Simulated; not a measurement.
# ZnCl2 (database structure, charge +1): how the settings move a relaxation, part 2 of 2

Aim: see which settings change the result for ZnCl2 (database structure, charge +1), by how much, and at what cost.

Reference level DFT r2SCAN, plane waves, PAW, scalar-relativistic, collinear spin. Earlier steps stand in the parts before.

## (4) Changed: occupations.method methfessel_paxton, occupations.width 0.001

The COD entry's cell or inner coordinates are ideal or old and differ from later refinements, so a difference from it is no clean test against experiment.

File input.yaml:

```yaml
crystal:
  lattice:
    - [-2.71693218, 2.71693218, 5.19931631]
    - [2.71693218, -2.71693218, 5.19931631]
    - [2.71693218, 2.71693218, -5.19931631]
  atoms:
    - { symbol: Cl, position: [0.375, 0.375, 0.5] }
    - { symbol: Cl, position: [0.625, 0.125, 0.0] }
    - { symbol: Cl, position: [0.875, 0.875, 0.5] }
    - { symbol: Cl, position: [0.125, 0.625, 0.0] }
    - { symbol: Zn, position: [0.0, 0.0, 0.0] }
    - { symbol: Zn, position: [0.75, 0.25, 0.5] }
kpoints:
  mp_grid: { grid: [5, 5, 5], shift: [0, 0, 0] }
magnetization:
  spin_polarized: true
scf:
  occupations: { method: methfessel_paxton, width: 0.001 }
hamiltonian:
  pseudopotentials: { kind: paw }
  xc: r2scan
total_charge: 1
basis:
  ecutwfc: 500
output:
  forces: true
  stress: true
  eigenvalues: true
relax:
  max_steps: 40
  cell: {}
```

Run with:

```sh
$ dft run input.yaml --threads 1 --pin off --max-ram 2560MiB --backend cpu --events-out ev --progress --plain --runs-dir out
```

The program printed:

```text
Warning: RAYON_NUM_THREADS=1 ignored (pool sized by the plan → 1); use --threads N
Engine: dft, x86_64-unknown-linux-gnu
Pseudopotentials: kind: paw
Pseudopotential: Cl, paw, valence charge 7, recommended cutoff 500 eV (meta_gga), Cl.paw
Pseudopotential: Zn, paw, valence charge 12, recommended cutoff 500 eV (meta_gga), Zn.paw
Functional definition: r2SCAN
  parameter k0 = 0.174
  parameter k1 = 0.065
  parameter a1 = 4.9479
  exchange = r2scan_x(k0 = k0, k1 = k1, a1 = a1)
  correlation = r2scan_c
Crystal: 6 atoms, lattice volume = 153.520 Å³
Basis set: ecut = 500 eV, 3871 PW (Γ), exchange–correlation on 192×192×192 points (64 copies of the dense FFT grid, shifted against one another)
Bands: 32, of which v1, the nominal top of the filled ones, is band 26 counted from 1 (25 counted from 0)
Symmetry: 8 space group operations
Space group: I-42d (ITA 122), of the structure as read, at distance tolerance 5.4e-5 Å
k-points: 18 of 125 (time reversal used)
Non-local potential: Cl, projectors of the file, l = 0: 2, l = 1: 2, l = 2: 2
Non-local potential: Zn, projectors of the file, l = 0: 2, l = 1: 2, l = 2: 3, l = 3: 1
PAW form: soft (Blöchl's): semilocal exchange-correlation on the pseudo side does not see the compensation charge
PAW frozen core: Cl, regenerated for the run's functional (the file was generated under x = pbe(κ = 0.804, μ = 0.2195149727645171), c = pbe(β = 0.06672455060314922))
PAW frozen core: Zn, regenerated for the run's functional (the file was generated under x = pbe(κ = 0.804, μ = 0.2195149727645171), c = pbe(β = 0.06672455060314922))
PAW one-centre angular grid: Cl, 302 points (default); XC on 160 Gauss nodes
PAW one-centre angular grid: Zn, 590 points (default); XC on 261 of its mesh's 2673 points in the sphere
Initial density: superposition of atomic densities (chi_scale 0.1, normalization cell, long waves kept (reshape's long-wave potential 0.08 eV rms))
Initial wavefunctions: pseudopotential atomic-orbital guess
Functional: x = r2scan, c = r2scan; τ floored in thin density (d = 2e-4 eV/Å³)
SCF iter   1: F=—  HF=-11001.224966 eV  |F-HF|=—  |Δ(HF+E_count)|=         —  Δρ=5.95e-2 (↑5.95e-2 ↓5.95e-2)  dr2=1.69e1  dr2_τ=2.15e-2  dr2_m=0.00e0  M=0.000 μB ∫|m|=0.000 μB  β_m=0.30  ethr=3.10e-3  ⟨swp⟩=7.3  Hψ=2740  notcnv=0
preconditioner: auto → Resta (q_TF=auto, 2.271 Å⁻¹)  ε∞=3.2  [insulator: Δε(μ)=0.004 eV  Ē_g=14.569 eV  σ=0.001 eV  W_gap=0.53  n_scr=30 (ndim 8)  ℏωp=21.4 eV  f_vac=0.054  D(μ)=216.16/eV (n_scr^D=10566)  ε∞_Penn≈3.2]
spin=Collinear: Resta preconditioning applied to the charge; magnetization (m = ρ↑ − ρ↓) channel mixes plain (no charge-response kernel on spin).
SCF iter   2: F=—  HF=-10996.148802 eV  |F-HF|=—  |Δ(HF+E_count)|=    5.08e0  S|Δr|=    0.00e0  Δρ=3.10e-2 (↑3.10e-2 ↓3.10e-2)  dr2=5.10e0  dr2_τ=8.40e-3  dr2_m=0.00e0  M=0.000 μB ∫|m|=0.000 μB  β_m=0.43  ethr=3.10e-3  ⟨swp⟩=3.0  Hψ=1268  notcnv=0  defer=33
SCF iter   3: F=—  HF=-10994.229012 eV  |F-HF|=—  |Δ(HF+E_count)|=   2.42e-1  S|Δr|=    6.26e0  Δρ=1.14e-2 (↑1.14e-2 ↓8.10e-3)  dr2=2.89e-1  dr2_τ=7.88e-3  dr2_m=8.33e-2  M=1.000 μB ∫|m|=1.000 μB  ethr=3.10e-3  ⟨swp⟩=3.0  Hψ=1096  notcnv=0  defer=33
Mixer restart at iter 3: flushing history
SCF iter   4: F=—  HF=-10994.328900 eV  |F-HF|=—  |Δ(HF+E_count)|=         —  Δρ=6.60e-3 (↑6.50e-3 ↓6.60e-3)  dr2=3.07e-1  dr2_τ=8.29e-4  dr2_m=2.83e-3  M=1.000 μB ∫|m|=1.045 μB  β_m=0.43  ethr=5.67e-4  ⟨swp⟩=4.6  Hψ=2510  notcnv=0  defer=28
SCF iter   5: F=—  HF=-10994.257504 eV  |F-HF|=—  |Δ(HF+E_count)|=   7.14e-2  S|Δr|=    0.00e0  Δρ=3.56e-3 (↑3.56e-3 ↓3.26e-3)  dr2=9.70e-2  dr2_τ=2.06e-4  dr2_m=9.73e-4  M=1.000 μB ∫|m|=1.051 μB  β_m=0.65  ethr=5.67e-4  ⟨swp⟩=2.0  Hψ=2225  notcnv=0  defer=61
SCF iter   6: F=—  HF=-10994.294625 eV  |F-HF|=—  |Δ(HF+E_count)|=   3.71e-2  S|Δr|=    0.00e0  Δρ=2.54e-3 (↑1.59e-3 ↓2.54e-3)  dr2=1.29e-2  dr2_τ=2.18e-5  dr2_m=3.96e-4  M=1.000 μB ∫|m|=1.064 μB  β_m=0.83  ethr=1.90e-4  ⟨swp⟩=2.9  Hψ=2274  notcnv=0  defer=61
SCF iter   7: F=—  HF=-10994.310217 eV  |F-HF|=—  |Δ(HF+E_count)|=   1.56e-2  S|Δr|=    0.00e0  Δρ=1.56e-3 (↑1.26e-3 ↓1.56e-3)  dr2=8.66e-3  dr2_τ=5.28e-5  dr2_m=5.00e-5  M=1.000 μB ∫|m|=1.071 μB  β_m=0.65  ethr=2.53e-5  ⟨swp⟩=3.0  Hψ=2375  notcnv=0  defer=61
SCF iter   8: F=—  HF=-10994.302824 eV  |F-HF|=—  |Δ(HF+E_count)|=   7.39e-3  S|Δr|=    0.00e0  Δρ=2.52e-4 (↑1.70e-4 ↓2.52e-4)  dr2=2.83e-4  dr2_τ=1.60e-6  dr2_m=3.64e-6  M=1.000 μB ∫|m|=1.073 μB  β_m=0.83  ethr=1.70e-5  ⟨swp⟩=2.0  Hψ=2067  notcnv=0  defer=61
SCF iter   9: F=—  HF=-10994.302876 eV  |F-HF|=—  |Δ(HF+E_count)|=   5.13e-5  S|Δr|=    0.00e0  Δρ=4.36e-5 (↑4.36e-5 ↓4.30e-5)  dr2=1.45e-5  dr2_τ=3.87e-7  dr2_m=5.78e-7  M=1.000 μB ∫|m|=1.073 μB  β_m=0.86  ethr=5.54e-7  ⟨swp⟩=3.0  Hψ=2314  notcnv=0  defer=61
SCF iter  10: F=—  HF=-10994.302900 eV  |F-HF|=—  |Δ(HF+E_count)|=   2.46e-5  S|Δr|=    0.00e0  Δρ=1.54e-5 (↑1.19e-5 ↓1.54e-5)  dr2=1.09e-6  dr2_τ=5.50e-8  dr2_m=6.33e-8  M=1.000 μB ∫|m|=1.074 μB  β_m=0.91  ethr=2.84e-8  ⟨swp⟩=2.3  Hψ=2166  notcnv=0  defer=61
iter 11 did not close the SCF: its close was put off for a magnetic moment that had not settled (scf_convergence_deferred on its scf_iter line)
SCF iter  11: F=-10994.302902 eV  HF=-10994.302902 eV  |F-HF|=2.88e-8  |Δ(HF+E_count)|=   1.42e-6  S|Δr|=    0.00e0  Δρ=4.15e-6 (↑3.10e-6 ↓4.15e-6)  dr2=4.66e-8  dr2_τ=6.06e-10  dr2_m=8.89e-9  M=1.000 μB ∫|m|=1.074 μB  β_m=0.96  ethr=1.96e-10  ⟨swp⟩=10.0  Hψ=5665  notcnv=0
SCF iter  12: F=-10994.302902 eV  HF=-10994.302902 eV  |F-HF|=8.22e-10  |Δ(HF+E_count)|=   4.60e-8  S|Δr|=    0.00e0  Δρ=6.73e-7 (↑4.98e-7 ↓6.73e-7)  dr2=1.33e-9  dr2_τ=1.05e-11  dr2_m=2.85e-10  M=1.000 μB ∫|m|=1.074 μB  ethr=9.13e-11  ⟨swp⟩=2.0  Hψ=3988  notcnv=0
SCF 1 converged in 12 iterations: F = -10994.302902 eV  dr2 = 1.33e-9
relax step   1: F+E_penalty+E_count = -10994.30290192 eV  Δ(F+E_penalty+E_count) = +0.000e0 eV  max|allowed force component| = 2.448e-1 eV/Å  Δτ_max = 0.0000 Å  P = -2.666 GPa  Ω = 153.520 Å³  (12 SCF iters, dr2 threshold 1.00e-7 eV, accepted)
[... 17 lines left out ...]
relax step   2: F+E_penalty+E_count = -10995.14073091 eV  Δ(F+E_penalty+E_count) = -8.378e-1 eV  max|allowed force component| = 1.112e-1 eV/Å  Δτ_max = 0.0647 Å  P = -1.190 GPa  Ω = 141.694 Å³  energy of the carried Pulay correction = +1.708e-3 eV  (8 SCF iters, dr2 threshold 6.00e-7 eV, accepted)
[... 15 lines left out ...]
relax step   3: F+E_penalty+E_count = -10995.71927652 eV  Δ(F+E_penalty+E_count) = -5.785e-1 eV  max|allowed force component| = 3.718e-3 eV/Å  Δτ_max = 0.0433 Å  P = +0.370 GPa  Ω = 133.778 Å³  energy of the carried Pulay correction = +2.930e-3 eV  (8 SCF iters, dr2 threshold 6.00e-7 eV, accepted)
[... 16 lines left out ...]
relax step   4: F+E_penalty+E_count = -10995.56287657 eV  Δ(F+E_penalty+E_count) = +1.564e-1 eV  max|allowed force component| = 3.939e-2 eV/Å  Δτ_max = 0.0235 Å  P = +0.239 GPa  Ω = 135.910 Å³  energy of the carried Pulay correction = +2.594e-3 eV  (8 SCF iters, dr2 threshold 3.56e-7 eV, accepted)
[... 15 lines left out ...]
relax step   5: F+E_penalty+E_count = -10995.53672592 eV  Δ(F+E_penalty+E_count) = +2.615e-2 eV  max|allowed force component| = 1.088e-3 eV/Å  Δτ_max = 0.0038 Å  P = -0.011 GPa  Ω = 136.275 Å³  energy of the carried Pulay correction = +2.537e-3 eV  (7 SCF iters, dr2 threshold 1.50e-7 eV, accepted)
[... 12 lines left out ...]
relax step   6: F+E_penalty+E_count = -10995.53492777 eV  Δ(F+E_penalty+E_count) = +1.798e-3 eV  max|allowed force component| = 8.833e-4 eV/Å  Δτ_max = 0.0000 Å  P = -0.023 GPa  Ω = 136.275 Å³  stress off target by 2.78e-2 GPa  SCF on the basis re-selected at this cell (its energy is not comparable with the rows above)  (7 SCF iters)
basis re-selected at this cell: Δ(F+E_penalty+E_count) = +1.798e-3 eV, ΔP = -0.012 GPa vs the last step (what re-selecting the basis moved, of the pressure what is left beyond the Pulay correction that the steps carried, after the strain that the cell walked since its last selection, with what the two solves' SCF thresholds leave and, on support functions, any second-order correction that the steps lacked; it is no measure of the basis error at this ecutwfc). This SCF's stress stands 2.78e-2 GPa from its target on what of the cell is left free (relax.cell.stress_tol is 5.00e-2 GPa) and its largest allowed force component is 8.83e-4 eV/Å (relax.f_tol is 1.00e-2 eV/Å): within both
SCF converged after 7 iterations
Stability not checked: this state was not tested for a lower state beside it, because cold or Methfessel-Paxton smearing, or corrected tetrahedra, fill the levels in a way that the test cannot read (fill_not_monotonic; see scf.lower_state_search)
Magnetization: 1.0000 μB (26.0000 up, 25.0000 down)
Absolute magnetization: 1.0716 μB (∫|ρ↑−ρ↓|, with the PAW one-centre terms)
Spin contamination: 0.0016 ħ² per cell (⟨S²⟩ above its minimum at these occupations)
Per-site moments (μB) at R_I (Å): [(0.18353686433410388, 0.9401734867534245), (0.1835368643341033, 0.9401734867534239), (0.18353686433410343, 0.9401734867534245), (0.18353686433410377, 0.9401734867534244), (0.027747221170713654, 0.9401734867534245), (0.027747221170713685, 0.9401734867534239)]
Free energy (F): -10995.534928 eV
Harris-Foulkes:  -10995.534928 eV  (|F-HF|=9.09e-12)
Internal energy: -10995.534923 eV  (E = F + TS)
E sigma→0 (E₀):  -10995.534927 eV
Entropy (-TS):   -0.000005 eV (-0.001 meV/atom)
Fermi energy:    1.832503 eV
Step filling:    the computed levels leave a gap of 0.0010 eV = 1.0 smearing widths at the electron count; against every level under it full and every level over it empty, smearing changes F+E_penalty+E_count by +9.71e-4 meV and its σ→0 estimate by +2.19e-3 meV
--- Per-component energies (eV) ---
  E_band       = -153.515316
  E_kinetic    = 887.259581
  E_local      = -5267.719228  (includes V_loc(G=0)·N_el)
  E_nonlocal   = 1352.286929
  E_hartree    = 2137.840474
  E_xc         = -650.374722
  E_vxc        = -626.129583  (∫ρ·V_xc dr)
  E_paw        = -6369.292861  (= ΣΔE_a)
  E_vpaw       = -807.924198  (= ΣTr[D̂ρ^β])
  E_aug_tail   = 0.000029  (compensation charges beyond the density's cutoff)
  E_vtau       = 33.030183  (kinetic-family band-sum trace: ∫τ·v_τ [+ j·A + Jᵃ·Aᵃ] dr)
  E_ewald      = -3084.624260
  E_core_change = -0.910865  (= ΣΔE_core)
  E_smearing   = -0.000005  (= −TS)
  E_closure    = -0.000000  (closes the sum)
  E_deformation_potential = 9.915869  (in the stress; not in F)
  Σ components = -10995.534928   (vs F -10995.534928, Δ=0.00e0)
--- Forces (eV/Å), atoms counted from 1 ---
  atom   1  Cl    -0.00088326     0.00000000     0.00000000
  atom   2  Cl    -0.00000000     0.00088326     0.00000000
  atom   3  Cl     0.00088326    -0.00000000     0.00000000
  atom   4  Cl     0.00000000    -0.00088326     0.00000000
  atom   5  Zn     0.00000000     0.00000000     0.00000000
  atom   6  Zn     0.00000000    -0.00000000     0.00000000
  max |Σ_I F_I| component: 9.65e-18 eV/Å
--- Stress (GPa, compression-positive) ---
       -0.027846      -0.000000       0.000000
       -0.000000      -0.027846      -0.000000
       -0.000000      -0.000000      -0.012767
  P = ⅓ Tr σ = -0.0228 GPa (-0.228 kbar)
--- Band table (eV; the first three rows and the last of 36) ---
  k-point 0 ↑: bands = ["-13.0366", "-12.2461", "-12.2461", "-12.2043", "-3.4748", "-3.2866", "-3.2866", "-3.1994", "-3.0683", "-2.8937", "-2.8439", "-2.8439", "-2.8043", "-2.7605", "-2.2072", "-1.1179", "-0.2982", "-0.2982", "-0.1605", "-0.1378", "0.0167", "0.5156", "0.5156", "1.7845", "1.7845", "1.8105", "6.7312", "8.7627", "8.7765", "10.4554", "10.4554", "12.7097"]
[... 3 lines left out ...]
--- Relaxed structure (5 steps of the walk, 5 accepted, 1 SCFs on fresh bases) ---
  F+E_penalty+E_count = -10995.53492777 eV   max|allowed force component| = 8.833e-4 eV/Å   (the final SCF, on the basis selected at the relaxed cell)
  cell:  # Å, volume = 136.2746 Å³
    - [-2.602066597330461, 2.602066597330461, 5.03173911620936]
    - [2.602066597330461, -2.602066597330461, 5.03173911620936]
    - [2.602066597330461, 2.602066597330461, -5.03173911620936]
  atoms:
    - { symbol: Cl, position: [0.37499999999999994, 0.39123717007554387, 0.5162371700755438] }
    - { symbol: Cl, position: [0.6087628299244561, 0.12499999999999997, -0.016237170075543844] }
    - { symbol: Cl, position: [0.875, 0.8587628299244561, 0.4837628299244561] }
    - { symbol: Cl, position: [0.14123717007554382, 0.6249999999999999, 0.016237170075543844] }
    - { symbol: Zn, position: [-1.3301794090488784e-20, -2.0081784785119362e-34, -1.3301794090488978e-20] }
    - { symbol: Zn, position: [0.7499999999999999, 0.25, 0.49999999999999994] }
```

Wall time 2 min (1 thread of Intel Xeon 6975P-C (Granite Rapids), shared host); peak memory 1.1 GiB.

Changing the smearing moves the energy by -4.2 meV/atom (σ→0 values), and the absolute moment goes from 0.54 to 1.07 μB and the final volume goes from 136.62 to 136.27 Å³.

## (5) Variant: ecutwfc 700 eV, f_tol 0.001, max_displacement 0.1

File input.yaml:

```yaml
crystal:
  lattice:
    - [-2.71693218, 2.71693218, 5.19931631]
    - [2.71693218, -2.71693218, 5.19931631]
    - [2.71693218, 2.71693218, -5.19931631]
  atoms:
    - { symbol: Cl, position: [0.375, 0.375, 0.5] }
    - { symbol: Cl, position: [0.625, 0.125, 0.0] }
    - { symbol: Cl, position: [0.875, 0.875, 0.5] }
    - { symbol: Cl, position: [0.125, 0.625, 0.0] }
    - { symbol: Zn, position: [0.0, 0.0, 0.0] }
    - { symbol: Zn, position: [0.75, 0.25, 0.5] }
kpoints:
  mp_grid: { grid: [5, 5, 5], shift: [0, 0, 0] }
magnetization:
  spin_polarized: true
scf:
  occupations: { method: fermi_dirac }
hamiltonian:
  pseudopotentials: { kind: paw }
  xc: r2scan
total_charge: 1
basis:
  ecutwfc: "700 eV"
output:
  forces: true
  stress: true
  eigenvalues: true
relax:
  max_steps: 40
  cell: {}
  f_tol: 0.001
  max_displacement: 0.1
```

Run with:

```sh
$ dft run input.yaml --threads 1 --pin off --max-ram 2560MiB --backend cpu --events-out ev --progress --plain --runs-dir out
```

The program printed, cut to the lines that bear on the results:

```text
Warning: RAYON_NUM_THREADS=1 ignored (pool sized by the plan → 1); use --threads N
[...]
Pseudopotentials: kind: paw
Pseudopotential: Cl, paw, valence charge 7, recommended cutoff 500 eV (meta_gga), Cl.paw
Pseudopotential: Zn, paw, valence charge 12, recommended cutoff 500 eV (meta_gga), Zn.paw
Functional definition: r2SCAN
[...]
Crystal: 6 atoms, lattice volume = 153.520 Å³
Basis set: ecut = 700 eV, 6435 PW (Γ), exchange–correlation on 240×240×240 points (64 copies of the dense FFT grid, shifted against one another)
Bands: 32, of which v1, the nominal top of the filled ones, is band 26 counted from 1 (25 counted from 0)
Symmetry: 8 space group operations
Space group: I-42d (ITA 122), of the structure as read, at distance tolerance 5.4e-5 Å
k-points: 18 of 125 (time reversal used)
[...]
  P = ⅓ Tr σ = 0.0011 GPa (0.011 kbar)
--- Band table (eV; the first three rows and the last of 36) ---
[...]
--- Relaxed structure (9 steps of the walk, 9 accepted, 1 SCFs on fresh bases) ---
  F+E_penalty+E_count = -10995.60935148 eV   max|allowed force component| = 1.334e-4 eV/Å   (the final SCF, on the basis selected at the relaxed cell)
  cell:  # Å, volume = 136.5350 Å³
    - [-2.5739847303976444, 2.5739847303976444, 5.15195488764627]
    - [2.5739847303976444, -2.5739847303976444, 5.15195488764627]
    - [2.5739847303976444, 2.5739847303976444, -5.15195488764627]
  atoms:
    - { symbol: Cl, position: [0.375, 0.3906216136988073, 0.5156216136988072] }
    - { symbol: Cl, position: [0.6093783863011929, 0.1250000000000001, -0.01562161369880724] }
    - { symbol: Cl, position: [0.8750000000000001, 0.8593783863011929, 0.4843783863011928] }
    - { symbol: Cl, position: [0.14062161369880735, 0.6250000000000001, 0.01562161369880724] }
    - { symbol: Zn, position: [2.926394699907586e-19, 1.3301794090489003e-19, 4.256574108956487e-19] }
    - { symbol: Zn, position: [0.75, 0.2500000000000001, 0.5] }
```

Run time: 7 min. Hardware: 1 thread of Intel Xeon 6975P-C (Granite Rapids), shared host; peak memory 1.7 GiB.

Changing the cutoff, convergence setting and walk settings moves the energy by -1.8 meV/atom, and the final volume goes from 136.62 to 136.53 Å³.

## (6) Comparison

This closing draws on all 2 parts.

| run | ending | energy change | pressure (GPa) | abs. moment (μB) | force (eV/Å) | cycles | time |
| --- | --- | --- | --- | --- | --- | --- | --- |
| reference | converged | 0 | 0.0 | 0.54 | 0.00 | 88 | 3.7 min |
| 1: symmetry.detect false, occupations.method gaussian, occupations.width 0.2, dr2_threshold 1.0e-09 | converged | -2.0 meV/atom (σ→0) | 0.0 | 0.79 | 0.01 | - | 8.8 min |
| 2: occupations.method methfessel_paxton, occupations.width 0.001 | converged | -4.2 meV/atom (σ→0) | 0.0 | 1.07 | 0.00 | 50 | 2 min |
| 3: ecutwfc 700 eV, f_tol 0.001, max_displacement 0.1 | converged | -1.8 meV/atom | 0.0 | 0.54 | 0.00 | 107 | 7 min |

Times don't compare one to one where runs were asked for different outputs or read a saved state (see the inputs); cycles may leave out searches for a lower state.

What this shows: Of the variants the dearest is «symmetry.detect false, occupations.method gaussian, occupations.width 0.2, dr2_threshold 1.0e-09» (8.8 min), the cheapest «occupations.method methfessel_paxton, occupations.width 0.001» (2 min), on a shared host.

The reference is no final answer either: its magnetic state comes from one start and may not be the lowest; the charged cell sits in a uniform background, which enters energy and pressure.
